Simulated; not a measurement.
## ZnSe$_{2}$ (Pa-3), symmetry broken, then relaxed

Method: DFT r2SCAN, scalar-relativistic, plane waves, PAW. The runs took a 500 eV cutoff, a Γ-centred 4×4×4 mesh and Gaussian smearing (0.05 eV). No spin polarisation. Energies are free energies at this smearing, counted from the undisturbed cell; pressure is positive in compression.

The undisturbed cell (relaxed at this level; it needn't be the usual structure):

```
Zn Se
1.0
     6.30697    0.00000    0.00000
     0.00000    6.30697    0.00000
     0.00000    0.00000    6.30697
Zn Se
4 8
Direct
  0.50000 0.50000 0.00000
  0.50000 0.00000 0.50000
  0.00000 0.50000 0.50000
  0.00000 0.00000 0.00000
  0.10831 0.89169 0.39169
  0.89169 0.39169 0.10831
  0.39169 0.10831 0.89169
  0.60831 0.60831 0.60831
  0.89169 0.10831 0.60831
  0.10831 0.60831 0.89169
  0.60831 0.89169 0.10831
  0.39169 0.39169 0.39169
```

The atoms are displaced (Å, in the unstrained cell):

| atom | ux | uy | uz |
| --- | --- | --- | --- |
| Zn1 | -0.043 | -0.153 | 0.268 |
| Zn2 | -0.064 | -0.146 | -0.032 |
| Zn3 | 0.148 | 0.099 | -0.106 |
| Zn4 | -0.210 | -0.142 | -0.055 |
| Se5 | -0.295 | 0.225 | -0.042 |
| Se6 | 0.071 | -0.054 | 0.213 |
| Se7 | 0.145 | -0.071 | 0.028 |
| Se8 | 0.165 | 0.108 | 0.031 |
| Se9 | 0.039 | -0.208 | 0.085 |
| Se10 | 0.034 | 0.189 | -0.193 |
| Se11 | 0.002 | -0.018 | -0.004 |
| Se12 | 0.007 | 0.171 | -0.192 |

Cell and atoms are then relaxed.

Problem. Does the relaxation return to the undisturbed structure?

Solution. Yes (up to a choice of domain or origin): same space group and volume, and an energy 0.0 meV/atom from it. The disturbance itself cost 269.7 meV/atom. The final space group reads Pa-3 (tolerance 0.05 Å) and the volume changes by -0.01 %.

Final structure:

```xyz
12
Lattice="6.3067 0.0000 0.0000 0.0000 6.3066 0.0000 0.0000 0.0000 6.3072" Properties=species:S:1:pos:R:3 pbc="T T T"
Zn    3.1533    3.1534    0.0001
Zn    3.1534    0.0000    3.1538
Zn    6.3066    3.1534    3.1534
Zn    0.0000    6.3064    6.3070
Se    0.6832    5.6235    2.4704
Se    5.6236    2.4701    0.6831
Se    2.4703    0.6831    5.6241
Se    3.8364    3.8364    3.8368
Se    5.6237    0.6831    3.8366
Se    0.6830    3.8363    5.6240
Se    3.8365    5.6235    0.6832
Se    2.4702    2.4702    2.4705
```

The relaxation, step by step (energy from the first step; small jumps at an unchanged geometry come where the plane waves are selected anew for the new cell):

| step | ΔE (meV/atom) | largest force component (eV/Å) | pressure (GPa) |
| --- | --- | --- | --- |
| 1 | 0.0 | 5.046 | 5.40 |
| 2 | -202.1 | 2.065 | 0.70 |
| 3 | -267.7 | 0.195 | 0.67 |
| 4 | -269.6 | 0.009 | 0.11 |
| 5 | -269.7 | 0.006 | -0.07 |
| 6 | -269.7 | 0.000 | 0.00 |
| 7 | -269.7 | 0.000 | 0.00 |

Frames along the relaxation (Å, eV/Å):

```xyz
12
Lattice="6.307 0.000 0.000 0.000 6.307 0.000 0.000 0.000 6.307" Properties=species:S:1:pos:R:3:forces:R:3 pbc="T T T" step=1
Zn    3.110    3.001    0.268    1.104    0.718   -3.294
Zn    3.090   -0.146    3.121   -0.121    0.228    0.087
Zn    0.148    3.252    3.047   -0.229    0.392    0.326
Zn   -0.210   -0.142   -0.055    0.479    0.363    0.190
Se    0.388    5.848    2.428    5.046   -3.933   -3.897
Se    5.695    2.417    0.896    0.149    0.683   -2.063
Se    2.615    0.612    5.652   -1.520    1.320   -1.090
Se    4.002    3.944    3.867   -1.069   -0.970   -0.629
Se    5.663    0.476    3.922   -3.865    4.543    3.623
Se    0.717    4.026    5.431    0.022   -1.727    1.470
Se    3.839    5.606    0.679    0.309   -0.849    0.841
Se    2.477    2.641    2.278   -0.306   -0.768    4.436
12
Lattice="6.344 -0.020 -0.007 -0.020 6.328 0.006 -0.007 0.006 6.304" Properties=species:S:1:pos:R:3:forces:R:3 pbc="T T T" step=2
Zn    3.139    3.016    0.226    0.525    0.423   -1.515
Zn    3.105   -0.148    3.123    0.002    0.208    0.099
Zn    0.116    3.272    3.054   -0.264    0.159    0.246
Zn   -0.190   -0.137   -0.053    0.374    0.240    0.053
Se    0.535    5.770    2.399    0.943   -0.465    0.383
Se    5.731    2.453    0.792    0.162    0.453   -1.329
Se    2.562    0.654    5.620   -0.669    0.493   -0.392
Se    3.953    3.904    3.840   -0.616   -0.520   -0.318
Se    5.609    0.610    3.937   -0.186    0.866   -0.633
Se    0.700    3.954    5.515   -0.254   -1.047    1.038
Se    3.833    5.612    0.683   -0.066   -0.235    0.303
Se    2.487    2.610    2.381    0.048   -0.575    2.065
12
Lattice="6.333 0.019 0.003 0.019 6.331 -0.004 0.003 -0.004 6.212" Properties=species:S:1:pos:R:3:forces:R:3 pbc="T T T" step=3
Zn    3.154    3.162    0.070    0.052    0.052   -0.195
Zn    3.194   -0.028    3.125   -0.033    0.045   -0.008
Zn    0.019    3.208    3.066   -0.031   -0.021    0.034
Zn   -0.027   -0.025   -0.027    0.053    0.032    0.019
Se    0.708    5.664    2.420    0.052   -0.049   -0.070
Se    5.657    2.500    0.667   -0.015   -0.022    0.051
Se    2.481    0.684    5.545   -0.042    0.053   -0.098
Se    3.868    3.856    3.786    0.002   -0.020    0.106
Se    5.649    0.714    3.772   -0.014    0.043    0.062
Se    0.698    3.848    5.527    0.031   -0.016   -0.056
Se    3.874    5.651    0.666   -0.008   -0.016    0.085
Se    2.495    2.493    2.434   -0.047   -0.081    0.069
12
Lattice="6.326 0.001 0.000 0.001 6.327 0.000 0.000 0.000 6.259" Properties=species:S:1:pos:R:3:forces:R:3 pbc="T T T" step=4
Zn    3.161    3.164    0.007    0.002    0.001   -0.008
Zn    3.166   -0.003    3.132   -0.002    0.004    0.000
Zn   -0.001    3.169    3.124    0.000   -0.003    0.005
Zn   -0.001   -0.004   -0.004    0.001    0.004    0.002
Se    0.686    5.645    2.447   -0.004   -0.001    0.009
Se    5.641    2.480    0.680    0.002    0.001   -0.003
Se    2.478    0.684    5.578   -0.001    0.000    0.001
Se    3.848    3.846    3.812    0.000    0.000   -0.003
Se    5.641    0.686    3.809    0.003   -0.005   -0.004
Se    0.685    3.846    5.577   -0.001   -0.001    0.003
Se    3.848    5.644    0.681    0.001   -0.001   -0.002
Se    2.478    2.479    2.451   -0.001    0.001    0.000
12
Lattice="6.304 -0.001 0.000 -0.001 6.304 0.000 0.000 0.000 6.319" Properties=species:S:1:pos:R:3:forces:R:3 pbc="T T T" step=5
Zn    3.152    3.152    0.001   -0.001    0.001   -0.002
Zn    3.152    0.001    3.161   -0.001   -0.003   -0.003
Zn    0.000    3.152    3.159   -0.001    0.002    0.001
Zn    0.000    0.000   -0.001   -0.001   -0.001    0.002
Se    0.682    5.621    2.475    0.002    0.000    0.001
Se    5.622    2.468    0.684   -0.003   -0.001   -0.003
Se    2.470    0.683    5.635   -0.002    0.000    0.003
Se    3.834    3.834    3.843    0.005    0.003   -0.003
Se    5.622    0.683    3.843   -0.003   -0.001   -0.002
Se    0.682    3.835    5.634    0.003    0.001    0.003
Se    3.834    5.621    0.684    0.002    0.000   -0.002
Se    2.469    2.469    2.475    0.000    0.000    0.006
12
Lattice="6.307 0.000 0.000 0.000 6.307 0.000 0.000 0.000 6.307" Properties=species:S:1:pos:R:3:forces:R:3 pbc="T T T" step=6
Zn    3.153    3.153    0.000    0.000    0.000    0.000
Zn    3.153    0.000    3.154    0.000    0.000    0.000
Zn    0.000    3.153    3.153    0.000    0.000    0.000
Zn    0.000    0.000    0.000    0.000    0.000    0.000
Se    0.683    5.623    2.470    0.000    0.000    0.000
Se    5.624    2.470    0.683    0.000    0.000    0.000
Se    2.470    0.683    5.624    0.000    0.000    0.000
Se    3.836    3.836    3.837    0.000    0.000    0.000
Se    5.624    0.683    3.837    0.000    0.000    0.000
Se    0.683    3.836    5.624    0.000    0.000    0.000
Se    3.836    5.623    0.683    0.000    0.000    0.000
Se    2.470    2.470    2.471    0.000    0.000    0.000
12
Lattice="6.307 0.000 0.000 0.000 6.307 0.000 0.000 0.000 6.307" Properties=species:S:1:pos:R:3:forces:R:3 pbc="T T T" step=7
Zn    3.153    3.153    0.000    0.000    0.000    0.000
Zn    3.153    0.000    3.154    0.000    0.000    0.000
Zn    0.000    3.153    3.153    0.000    0.000    0.000
Zn    0.000    0.000    0.000    0.000    0.000    0.000
Se    0.683    5.623    2.470    0.000    0.000    0.000
Se    5.624    2.470    0.683    0.000    0.000    0.000
Se    2.470    0.683    5.624    0.000    0.000    0.000
Se    3.836    3.836    3.837    0.000    0.000    0.000
Se    5.624    0.683    3.837    0.000    0.000    0.000
Se    0.683    3.836    5.624    0.000    0.000    0.000
Se    3.836    5.623    0.683    0.000    0.000    0.000
Se    2.470    2.470    2.471    0.000    0.000    0.000
```

Cost: 3 runs of about 14 core-minutes in all, on Intel Xeon 6975P-C (Granite Rapids) (shared hosts).